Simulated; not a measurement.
Could YHg exist in this structure?

Plane-wave DFT with scalar-relativistic PAW potentials. The crystal relaxes under PBE to Pm-3m with a = 3.727 Å, 25.89 Å³/atom. No spin polarisation.

```
Y Hg
1.0
     3.72741    0.00000    0.00000
     0.00000    3.72741    0.00000
     0.00000    0.00000    3.72741
Y Hg
1 1
Direct
  0.50000 0.50000 0.50000
  0.00000 0.00000 0.00000
```

Task: Test it against the elements, against displacements at the zone centre and against strain.

Result:
- Energy over the elements: -0.531 eV/atom (PBE, standard states in the same functional, gases uncorrected)
- Optical modes at Γ: all 3 real, at 102 cm⁻¹ (PBEsol, no gap at this level, so no LO-TO term)
- Least eigenvalue of the elastic tensor: 37 GPa (PBEsol, smearing 0.15 eV on a cell relaxed with it; where the run has no gap this value hangs on mesh and smearing)

It passes all three tests. So it is a local minimum against everything tried and bound against the elements. Modes at other wave vectors, other structures and decomposition into other compounds weren't tested here. The modes and the tensor belong to cells relaxed at their own level (24.61 Å³/atom for the tensor), not to the cell shown; modes and shear constants soften as a cell grows, so the larger cell shown may fail a test that the smaller one passes.

Spin-orbit coupling is left out, which matters for the bands of heavy elements.

Timing: 7 timed runs behind this needed 1.7 to 66 s of wall time each (median 12 s), on 1 to 4 threads of various Arm Neoverse and Intel Xeon processors (where recorded). Among them: PBE cell relaxation (2 atoms), 12 s on one thread; PBEsol phonon run, 62 s on one thread; PBEsol elastic-constant run (2 atoms), 66 s on one thread. This isn't a like-for-like benchmark. Some hosts were shared, and the program was a development build.
